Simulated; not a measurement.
A crystal relaxed with r2SCAN has space group P4_2/mnm (No. 136) and a = 6.405 Å, c = 4.164 Å.

| atom | site | x | y | z |
| --- | --- | --- | --- | --- |
| Xx | 2a | 0.5000 | 0.5000 | 0.5000 |
| Cl | 4f | 0.6971 | 0.6971 | 0.0000 |

With r2SCAN the gap is 5.92 eV and direct, at Γ. With PBE the gap is 5.33 eV and direct, at Γ. LDA gives a direct gap of 5.04 eV at Γ. Meshes: r2SCAN 4×4×6, PBE 4×4×6, LDA 4×4×6. r2SCAN's ε∞ is 2.6 along x and y, 2.7 along z.

Q: Which element is Xx?
A. Mg
B. Sr
C. Ca
D. Ba

A: C. Xx is Ca: a 6-atom cell of CaCl2 (P4_2/mnm) from a materials database. Around Ca lie 6 Cl at 2.74 Å; around Cl lie 3 Ca at 2.74 Å.

Calculated for a static, non-magnetic cell.

Time and hardware: 6 timed runs behind this (inputs of 6 atoms) took 4.9 s to 2.1 min of wall time each (median 12 s), on 2 threads of AMD EPYC 7R13 (Zen 3). The hosts were shared, so the times are rough. The program was a development build.
